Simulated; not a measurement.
# SrNi2As2 (I4/mmm): further runs

Runs on SrNi2As2. Level: PBEsol. Tasks: relaxation of cell and atoms.

All numbers are computed with an electronic-structure code; they aren't measurements. Logs are shortened: lines on timing, memory, paths and dates and some standing lists are left out, and cuts for length are marked.

### 1 Starting point

Symmetry: I4/mmm, No. 139, tetragonal system. The conventional cell has a = 4.073 Å, b = 4.073 Å, c = 10.991 Å, α = 90.00°, β = 90.00°, γ = 90.00°. Sr (site symmetry 4/mmm) is surrounded by 8 As at 3.29 Å and 8 Ni at 3.42 Å. Around As (site symmetry 4mm) lie 4 Ni at 2.34 Å. Around Ni (site symmetry -4m2) lie 4 As at 2.34 Å.

The cell is a database's computed one.

### 2 Relaxation of cell and atoms, PBEsol, collinear spin, ferromagnetic start, target pressure 10 GPa, at which the enthalpy is minimised

Input file input.yaml:

```yaml
crystal:
  lattice:
    - [-2.0366277325, 2.0366277325, 5.4956000884]
    - [2.0366277325, -2.0366277325, 5.4956000884]
    - [2.0366277325, 2.0366277325, -5.4956000884]
  atoms:
    - { symbol: Sr, position: [0.0, 0.0, 0.0] }
    - { symbol: As, position: [0.35472677, 0.35472677, 0.0] }
    - { symbol: As, position: [0.64527323, 0.64527323, 0.0] }
    - { symbol: Ni, position: [0.25, 0.75, 0.5], spin: 1.0 }
    - { symbol: Ni, position: [0.75, 0.25, 0.5], spin: 1.0 }
hamiltonian:
  xc: pbesol
  pseudopotentials: { kind: paw }
magnetization:
  spin_polarized: true
kpoints:
  mp_grid: { grid: [9, 9, 9] }
scf:
  occupations: { method: fermi_dirac, width: 0.05 }
output:
  forces: true
  stress: true
  eigenvalues: true
relax:
  f_tol: 0.01
  max_steps: 40
  cell: { stress_tol: 0.05, p_target: 10.0 }
```

Potentials or basis: built-in PAW.

The run is started by

```
dft run input.yaml --threads 2 --pin off --max-ram 5632MiB --backend cpu --events-out ev --progress --plain --runs-dir out
```

The program printed:

```text
Warning: RAYON_NUM_THREADS=2 ignored (pool sized by the plan → 2); use --threads N
basis.fft_grid_basis auto: the FFT boxes are laid along the combinations [[1, 0, 1], [0, 1, 1], [0, 0, 1]] of the cell's own vectors, 4.073, 4.073 and 6.205 Å long. The dense box has 30×30×45 points. Along the cell's own vectors, as sized, it would have 45×45×45, 2.25 times as many. Of the 16 symmetry operations that the crystal satisfies within crystal.symmetry.tolerance (time reversal apart; of a slab, those that keep its plane) the dense box along the cell's own vectors carries 16, and the one as laid loses 12 of those. basis.fft_grid_basis: typed keeps the cell's own vectors: state it where this run's energies or levels are differenced outside the engine with another run's, or held beside a run that keeps those vectors.
Engine: dft, aarch64-unknown-linux-gnu
Pseudopotentials: kind: paw
Pseudopotential: Sr, paw, valence charge 10, recommended cutoff 420 eV (normal), Sr.paw
Pseudopotential: As, paw, valence charge 15, recommended cutoff 420 eV (normal), As.paw
Pseudopotential: Ni, paw, valence charge 18, recommended cutoff 420 eV (normal), Ni.paw
Functional definition: PBEsol
  exchange = pbesol_x
  correlation = pbesol_c
Crystal: 5 atoms, lattice volume = 91.180 Å³
Basis set: ecut = 420 eV, 1799 PW (Γ), FFT grids on a1+a3, a2+a3, a3, exchange–correlation on 60×60×90 points (8 copies of the dense FFT grid, shifted against one another)
Bands: 47, of which v1, the nominal top of the filled ones, is band 38 counted from 1 (37 counted from 0)
Symmetry: 16 space group operations
Space group: I4/mmm (ITA 139), of the structure as read, at distance tolerance 4.5e-5 Å
Magnetic group: BNS 139.531 (UNI 1191), of the structure as read, at distance tolerance 4.5e-5 Å
k-points: 75 of 729
Non-local potential: Sr, projectors of the file, l = 0: 3, l = 1: 2, l = 2: 2
Non-local potential: As, projectors of the file, l = 0: 2, l = 1: 2, l = 2: 3, l = 3: 1
Non-local potential: Ni, projectors of the file, l = 0: 3, l = 1: 2, l = 2: 3, l = 3: 1
PAW form: soft (Blöchl's): semilocal exchange-correlation on the pseudo side does not see the compensation charge
PAW frozen core: Sr, regenerated for the run's functional, and the local potential with it (the file was generated under x = pbe(κ = 0.804, μ = 0.2195149727645171), c = pbe(β = 0.06672455060314922))
PAW frozen core: As, regenerated for the run's functional, and the local potential with it (the file was generated under x = pbe(κ = 0.804, μ = 0.2195149727645171), c = pbe(β = 0.06672455060314922))
PAW frozen core: Ni, regenerated for the run's functional, and the local potential with it (the file was generated under x = pbe(κ = 0.804, μ = 0.2195149727645171), c = pbe(β = 0.06672455060314922))
PAW one-centre angular grid: Sr, 110 points (default); XC on 64 Gauss nodes
PAW one-centre angular grid: As, 590 points (default); XC on 64 Gauss nodes
PAW one-centre angular grid: Ni, 590 points (default); XC on 64 Gauss nodes
[... 175 lines left out ...]
  E_local      = -12757.804604  (includes V_loc(G=0)·N_el)
  E_nonlocal   = 151.737073
  E_hartree    = 5866.571371
  E_xc         = -504.495959
  E_vxc        = -547.498599  (∫ρ·V_xc dr)
  E_paw        = -9431.933697  (= ΣΔE_a)
  E_vpaw       = -646.970465  (= ΣTr[D̂ρ^β])
  E_aug_tail   = 0.001011  (compensation charges beyond the density's cutoff)
  E_ewald      = -9094.020056
  E_core_change = 2.461782  (= ΣΔE_core)
  E_smearing   = -0.017722  (= −TS)
  E_closure    = -0.000000  (closes the sum)
  Σ components = -24731.522743   (vs F -24731.522743, Δ=0.00e0)
--- Forces (eV/Å), atoms counted from 1 ---
  atom   1  Sr     0.00000000     0.00000000    -0.00000000
  atom   2  As     0.00000000     0.00000000    -0.00247135
  atom   3  As    -0.00000000     0.00000000     0.00247135
  atom   4  Ni    -0.00000000     0.00000000     0.00000000
  atom   5  Ni     0.00000000    -0.00000000     0.00000000
  max |Σ_I F_I| component: 9.54e-18 eV/Å
--- Stress (GPa, compression-positive) ---
        9.976422       0.000000       0.000000
        0.000000       9.976422       0.000000
        0.000000       0.000000       9.967538
  P = ⅓ Tr σ = 9.9735 GPa (99.735 kbar)
--- Band table (eV; the first three rows and the last of 150) ---
  k-point 0 ↑: bands = ["-87.7437", "-87.7398", "-48.3399", "-48.3346", "-48.3177", "-48.3177", "-48.2913", "-48.2913", "-20.7807", "-20.7377", "-20.7377", "-20.7143", "-20.7143", "-20.7040", "-20.6578", "-20.6568", "-20.6476", "-20.6421", "-19.1968", "-1.4740", "-1.3575", "-1.3575", "1.4166", "4.7590", "8.4115", "11.1684", "11.1684", "11.7425", "11.7425", "12.0940", "12.1122", "13.3473", "13.4645", "13.6807", "13.7418", "13.7418", "14.3145", "15.4802", "16.1522", "16.1522", "18.4585", "18.7619", "18.8796", "19.9328", "21.0651", "22.3111", "22.4177"]
  k-point 1 ↑: bands = ["-87.7435", "-87.7400", "-48.3396", "-48.3349", "-48.3181", "-48.3144", "-48.2948", "-48.2910", "-20.7807", "-20.7384", "-20.7378", "-20.7145", "-20.7141", "-20.7039", "-20.6577", "-20.6565", "-20.6476", "-20.6423", "-19.1926", "-1.4595", "-1.4561", "-1.3887", "1.6724", "4.6936", "8.5746", "10.7750", "11.1898", "11.2639", "11.8108", "12.2145", "12.2458", "13.3049", "13.4379", "13.5672", "13.5718", "13.6732", "14.4700", "14.9485", "15.5268", "17.1870", "18.7504", "19.2880", "19.3333", "20.7775", "21.0680", "21.2510", "22.4104"]
  k-point 2 ↑: bands = ["-87.7429", "-87.7406", "-48.3387", "-48.3357", "-48.3190", "-48.3058", "-48.3035", "-48.2903", "-20.7807", "-20.7401", "-20.7381", "-20.7151", "-20.7136", "-20.7035", "-20.6573", "-20.6556", "-20.6478", "-20.6428", "-19.1818", "-1.6100", "-1.4672", "-1.4270", "2.2027", "4.5731", "8.7473", "10.3122", "10.3313", "11.2542", "11.9353", "12.3727", "12.5352", "13.2120", "13.2852", "13.3657", "13.4228", "13.5056", "14.5168", "14.5573", "14.9919", "18.8316", "18.9329", "19.3524", "19.4431", "20.2665", "21.0105", "21.4448", "22.3950"]
  k-point 74 ↓: bands = ["-87.7436", "-87.7399", "-48.3397", "-48.3348", "-48.3170", "-48.3169", "-48.2921", "-48.2921", "-20.7820", "-20.7403", "-20.7400", "-20.7121", "-20.7119", "-20.7028", "-20.6595", "-20.6549", "-20.6450", "-20.6448", "-19.1930", "-1.6386", "-1.4270", "-1.3536", "2.6672", "3.1346", "9.6928", "11.1561", "11.1769", "11.2757", "11.3587", "12.0890", "12.1721", "12.8891", "13.6261", "13.7114", "13.8369", "14.4529", "15.3490", "16.0494", "16.3226", "17.3492", "17.5417", "17.9910", "19.0645", "19.3414", "19.9123", "20.4049", "21.5434"]
--- Relaxed structure (7 steps of the walk, 7 accepted, 1 SCFs on fresh bases) ---
  F+E_penalty+E_count = -24731.52274259 eV   max|allowed force component| = 2.471e-3 eV/Å   (the final SCF, on the basis selected at the relaxed cell)
  cell:  # Å, volume = 78.0082 Å³
    - [-2.003757929976989, 2.003757929976989, 4.857239611313395]
    - [2.003757929976989, -2.003757929976989, 4.857239611313395]
    - [2.003757929976989, 2.003757929976989, -4.857239611313395]
  atoms:
    - { symbol: Sr, position: [7.891419717923229e-21, 7.891419717923444e-21, 1.495303572648526e-34] }
    - { symbol: As, position: [0.36760448472330437, 0.36760448472330437, 1.7161857795557532e-34] }
    - { symbol: As, position: [0.6323955152766956, 0.6323955152766956, 2.239050330510694e-34] }
    - { symbol: Ni, position: [0.24999999999999992, 0.7500000000000001, 0.5000000000000001] }
    - { symbol: Ni, position: [0.7500000000000001, 0.24999999999999992, 0.5000000000000001] }
```

It took 3.6 min on 2 threads of Arm Neoverse V2, shared host; peak memory 0.73 GiB.

Results:

```yaml
Free_energy: -24731.5227 eV
Relaxed_volume: 15.60 Å³/atom
Relaxed_cell: a = 5.623 Å, b = 5.623 Å, c = 5.623 Å, α = 138.25°, β = 138.25°, γ = 60.52°
Space_group_after_relaxing_to_0.05_Å: I4/mmm (No. 139)
Energy_change_on_relaxing_the_enthalpy_is_what_falls: +29.6 meV/atom
Ionic_steps: 8
Pressure_after_relaxing: 10.0 GPa
Band_gap_on_the_k_mesh: none (metal or under the smearing width)
Net_moment: 0.00 μB per cell
Absolute_moment: 0.00 μB per cell
```

Forces on the atoms (eV/Å):
```
Sr   0.000  0.000  0.000
As   0.000  0.000 -0.002
As   0.000  0.000  0.002
Ni   0.000  0.000  0.000
Ni   0.000  0.000  0.000
```

The path:
```csv
step,energy change (eV),largest force (eV/Å),volume (Å³)
1,0.0000,0.0905,91.18
2,0.0595,0.1096,81.78
3,0.2174,0.0479,77.26
4,0.2330,0.1673,76.77
5,0.1351,0.0316,78.18
6,0.1446,0.0288,78.02
7,0.1456,0.0026,78.01
8,0.1480,0.0025,78.01
```

Final structure:
```xyz
5
Lattice="-2.0038 2.0038 4.8572 2.0038 -2.0038 4.8572 2.0038 2.0038 -4.8572" Properties=species:S:1:pos:R:3 pbc="T T T"
Sr    0.0000    0.0000    0.0000
As    0.0000    0.0000    3.5711
As    0.0000    0.0000    6.1434
Ni    2.0038    0.0000    2.4286
Ni    0.0000    2.0038    2.4286
```

Levels at points of the mesh, in eV from the Fermi level:
Spin up:
| k point | band 34 | band 35 | band 36 | band 37 | band 38 | band 39 | band 40 | band 41 | band 42 | band 43 |
| --- | --- | --- | --- | --- | --- | --- | --- | --- | --- | --- |
| (0.00, 0.00, 0.00) | -1.49 | -1.43 | -1.43 | -0.86 | 0.31 | 0.98 | 0.98 | 3.29 | 3.59 | 3.71 |
Spin down:
| k point | band 34 | band 35 | band 36 | band 37 | band 38 | band 39 | band 40 | band 41 | band 42 | band 43 |
| --- | --- | --- | --- | --- | --- | --- | --- | --- | --- | --- |
| (0.00, 0.00, 0.00) | -1.49 | -1.43 | -1.43 | -0.86 | 0.31 | 0.98 | 0.98 | 3.29 | 3.59 | 3.71 |

Caveat: the plane-wave basis is chosen anew once the cell has moved, so the energies of steps on either side of that aren't comparable; the PAW data sets come from PBE, with cores solved anew for the run's functional, which leaves a small shift of forces and pressure; the starting moments weren't kept.

### 3 Relaxation of cell and atoms, PBEsol, collinear spin, ferromagnetic start, target pressure 20 GPa, at which the enthalpy is minimised

Changes to input.yaml since step 2:

```diff
@@ -27,2 +27,2 @@
   max_steps: 40
-  cell: { stress_tol: 0.05, p_target: 10.0 }
+  cell: { stress_tol: 0.05, p_target: 20.0 }
```

Potentials or basis: built-in PAW.

The run is started by

```
dft run input.yaml --threads 2 --pin off --max-ram 5632MiB --backend cpu --events-out ev --progress --plain --runs-dir out
```

Run time: 3.4 min. Hardware: 2 threads of Arm Neoverse V2, shared host; peak memory 0.73 GiB.

Results (log left out):

```yaml
Free_energy: -24731.0897 eV
Relaxed_volume: 14.66 Å³/atom
Relaxed_cell: a = 5.505 Å, b = 5.505 Å, c = 5.505 Å, α = 138.22°, β = 138.22°, γ = 60.57°
Space_group_after_relaxing_to_0.05_Å: I4/mmm (No. 139)
Energy_change_on_relaxing_the_enthalpy_is_what_falls: +116.2 meV/atom
Ionic_steps: 8
Pressure_after_relaxing: 20.0 GPa
Largest_force_after_relaxing: 0.009 eV/Å
Band_gap_on_the_k_mesh: none (metal or under the smearing width)
Net_moment: 0.00 μB per cell
Absolute_moment: 0.00 μB per cell
```

Forces in eV/Å, atoms in the order of the input:
```
Sr   0.000  0.000  0.000
As   0.000  0.000 -0.009
As   0.000  0.000  0.009
Ni   0.000  0.000  0.000
Ni   0.000  0.000  0.000
```

The path:
| step | energy change (eV) | largest force (eV/Å) | volume (Å³) |
| --- | --- | --- | --- |
| 1 | 0.0000 | 0.0905 | 91.18 |
| 2 | 0.1354 | 0.3260 | 80.49 |
| 3 | 0.5878 | 0.3500 | 73.75 |
| 4 | 0.8983 | 0.6225 | 71.15 |
| 5 | 0.5887 | 0.0702 | 73.22 |
| 6 | 0.5837 | 0.0031 | 73.24 |
| 7 | 0.5777 | 0.0093 | 73.28 |
| 8 | 0.5811 | 0.0088 | 73.28 |

Final structure:
```
Sr As Ni
1.0
    -1.96307    1.96307    4.75413
     1.96307   -1.96307    4.75413
     1.96307    1.96307   -4.75413
Sr As Ni
1 2 2
Direct
  0.00000 0.00000 0.00000
  0.37028 0.37028 0.00000
  0.62972 0.62972 0.00000
  0.25000 0.75000 0.50000
  0.75000 0.25000 0.50000
```

Levels at points of the mesh, in eV from the Fermi level:
Spin up:
```
           k point  band 35  band 36  band 37  band 38  band 39  band 40  band 41  band 42
(0.00, 0.00, 0.00)    -1.52    -1.52    -0.88     0.12     0.98     0.98     3.57     4.09
```
Spin down:
```
           k point  band 34  band 35  band 36  band 37  band 38  band 39  band 40  band 41  band 42  band 43
(0.00, 0.00, 0.00)    -1.55    -1.52    -1.52    -0.88     0.12     0.98     0.98     3.57     4.09     4.13
```

Caveat: the volume moved by over 15 %; the plane-wave basis is chosen anew once the cell has moved, so the energies of steps on either side of that aren't comparable; the PAW data sets come from PBE, with cores solved anew for the run's functional, which leaves a small shift of forces and pressure; the starting moments weren't kept.

### 4 Relaxation of cell and atoms, PBEsol, collinear spin, ferromagnetic start, target pressure 30 GPa, at which the enthalpy is minimised

Changes to input.yaml since step 3:

```diff
@@ -27,2 +27,2 @@
   max_steps: 40
-  cell: { stress_tol: 0.05, p_target: 20.0 }
+  cell: { stress_tol: 0.05, p_target: 30.0 }
```

The run is started by

```
dft run input.yaml --threads 2 --pin off --max-ram 5632MiB --backend cpu --events-out ev --progress --plain --runs-dir out
```

Run time: 3.8 min. Hardware: 2 threads of Arm Neoverse V2, shared host; peak memory 0.73 GiB.

It converged, with:

```yaml
Free_energy: -24730.5444 eV
Relaxed_volume: 13.95 Å³/atom
Relaxed_cell: a = 5.423 Å, b = 5.423 Å, c = 5.423 Å, α = 138.32°, β = 138.32°, γ = 60.41°
Space_group_after_relaxing_to_0.05_Å: I4/mmm (No. 139)
Energy_change_on_relaxing_the_enthalpy_is_what_falls: +225.3 meV/atom
Ionic_steps: 9
Pressure_after_relaxing: 30.0 GPa
Band_gap_on_the_k_mesh: none (metal or under the smearing width)
Net_moment: 0.00 μB per cell
Absolute_moment: 0.00 μB per cell
```

The path:
```
step  energy change (eV)  largest force (eV/Å)  volume (Å³)
   1              0.0000                0.0905        91.18
   2              0.1763                0.5217        80.11
   3              0.8822                0.7736        71.97
   4              1.4341                0.4176        68.26
   5              1.1377                0.0932        69.70
   6              1.1298                0.0096        69.72
   7              1.1184                0.0197        69.78
   8              1.1222                0.0004        69.76
   9              1.1264                0.0002        69.76
```

Final structure:
```yaml
crystal:
  lattice:
    - [-1.92905, 1.92905, 4.68646]
    - [1.92905, -1.92905, 4.68646]
    - [1.92905, 1.92905, -4.68646]
  atoms:
    - { symbol: Sr, position: [0.00000, 0.00000, 0.00000] }
    - { symbol: As, position: [0.37209, 0.37209, 0.00000] }
    - { symbol: As, position: [0.62791, 0.62791, 0.00000] }
    - { symbol: Ni, position: [0.25000, 0.75000, 0.50000] }
    - { symbol: Ni, position: [0.75000, 0.25000, 0.50000] }
```

Levels at points of the mesh, in eV from the Fermi level:
Spin up:
```csv
k point,band 35,band 36,band 37,band 38,band 39,band 40,band 41,band 42
"(0.00, 0.00, 0.00)",-1.60,-1.60,-0.91,-0.05,0.99,0.99,3.81,4.48
```
Spin down:
| k point | band 34 | band 35 | band 36 | band 37 | band 38 | band 39 | band 40 | band 41 | band 42 | band 43 |
| --- | --- | --- | --- | --- | --- | --- | --- | --- | --- | --- |
| (0.00, 0.00, 0.00) | -1.61 | -1.60 | -1.60 | -0.91 | -0.05 | 0.99 | 0.99 | 3.81 | 4.48 | 4.50 |

Caveat: the volume moved by over 15 %; the plane-wave basis is chosen anew once the cell has moved, so the energies of steps on either side of that aren't comparable; the PAW data sets come from PBE, with cores solved anew for the run's functional, which leaves a small shift of forces and pressure; the starting moments weren't kept.

### 5 The runs side by side

| cell | target pressure (GPa) | gap on the mesh (eV) | pressure (GPa) | moment (μB) |
| --- | --- | --- | --- | --- |
| relaxed to 10 GPa | 10 | none | 10.0 | 0.00 |
| relaxed to 20 GPa | 20 | none | 20.0 | 0.00 |
| relaxed to 30 GPa | 30 | none | 30.0 | 0.00 |

Alike in all rows: task relaxation of cell and atoms; level PBEsol; potentials or basis built-in PAW; spin collinear, ferromagnetic start; k mesh 9 × 9 × 9; cutoff (eV) 420; smearing fermi-dirac 0.05 eV.

Caveats: the plane-wave basis is chosen anew once the cell has moved, so the energies of steps on either side of that aren't comparable; the PAW data sets come from PBE, with cores solved anew for the run's functional, which leaves a small shift of forces and pressure; the starting moments weren't kept; the volume moved by over 15 % (some runs).

Total energies depend on the potentials used, so only differences within one code and one set of settings carry meaning.
